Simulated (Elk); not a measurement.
Band structure of Pr

```
Pr
1.0
     0.00000    2.44000    2.44000
     2.44000    0.00000    2.44000
     2.44000    2.44000    0.00000
Pr
1
Direct
  0.00000 0.00000 0.00000
```

The cell comes from COD entry 1539014, which wasn't checked; take it as a given geometry.

Where the f shell is localised, expect the real compound to differ from this run without U.

Runs of this kind can end on a higher state of the open shell or of the magnetic order, so this needn't be the ground state of the method.

Spin–orbit coupling is left out, though it moves levels of the heavy atoms by tenths of an eV or more.

Level of theory: DFT, PBE, all-electron APW+lo, Dirac cores, scalar-relativistic bands (Elk 11.2.3 with local patches).

Sampling and basis: a Γ-centred 12×12×12 k mesh, Fermi–Dirac smearing of 0.0544 eV, R·Kmax = 8 on the mean sphere radius, lmax = 10, spin-polarised from start moments Pr up, ending with a cell moment of 2.63 μB; no run of a second program bears this one out, and levels, gaps and moments can depend on Elk's basis and start.

Points in fractions of the reciprocal vectors of this cell: Γ (0, 0, 0), X (0.5, 0, 0.5), U (0.625, 0.25, 0.625), K (0.375, 0.375, 0.75), L (0.5, 0.5, 0.5), W (0.5, 0.25, 0.75). The path joins them by straight lines in the order Γ–X–U–K–Γ–L–W–X; legs that retrace an earlier one aren't tabulated. Energies are in eV from the Fermi level.

(1) Is there a gap?

(2) List the levels between -14 and 1 eV at the symmetry points.

## Answers

(1) none: bands cross the Fermi level, a metal.

(2) 
Γ spin-up: -3.64, -0.12, 0.16, 0.17, 0.19, 0.35, 0.38, 0.40
Γ spin-down: -2.91, 0.86
X spin-up: -2.60, -1.96, -0.10, -0.03, -0.01, 0.38, 0.52, 0.54, 0.73
X spin-down: -2.04, -1.20
U spin-up: -1.86, -0.60, -0.11, -0.03, 0.00, 0.30, 0.59, 0.61, 0.74
U spin-down: -1.22, 0.23
K spin-up: -1.86, -0.60, -0.11, -0.04, 0.01, 0.30, 0.58, 0.61, 0.73
K spin-down: -1.22, 0.23
L spin-up: -2.19, -0.18, -0.14, -0.09, 0.38, 0.56, 0.59, 0.60
L spin-down: -1.43, 0.89
W spin-up: -1.18, -0.31, -0.28, -0.25, 0.19, 0.22, 0.68, 0.73
W spin-down: -0.57, 0.89, 0.89

The Elk run behind this took 1.9 min on one thread of Arm Neoverse V1. The command was `OMP_NUM_THREADS=1 elk`. The host was shared, so the time is rough.
